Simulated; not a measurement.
# Pb: equation of state with rPW86-PBE+rVV10

Crystal: Pb.

```
Pb
1.0
     0.00000    2.47502    2.47502
     2.47502    0.00000    2.47502
     2.47502    2.47502    0.00000
Pb
1
Direct
  0.00000 0.00000 0.00000
```

| Item | Value |
| --- | --- |
| Program | unnamed code |
| Task | equation of state |
| Functional | rPW86-PBE |
| Dispersion | rVV10 |
| Potentials or basis | built-in PAW |
| Cutoff | 420 eV |
| Density cutoff | 2100 eV |
| k mesh | 9 × 9 × 9 |
| Occupations | fermi-dirac, width 0.05 eV |
| Spin | no spin polarisation |

```json
{
  "Equilibrium volume": "32.31 Å³/atom (rough: see the caveat)",
  "Bulk modulus": "41 GPa (rough)"
}
```

Energy against volume, from the lowest point:
```csv
volume (Å³/atom),energy (meV/atom)
28.503,73.96
29.110,50.02
29.716,31.42
30.323,17.63
30.929,8.13
31.535,2.37
32.142,0.00
```

All runs of the series together: 6.2 s on 2 threads of Arm Neoverse V2 (shared host).

Caveat: the potentials were made for another functional, which shifts forces and pressure; the minimum lies near or beyond the end of the volumes run. Spin-orbit coupling is left out, which matters for the levels of Pb.
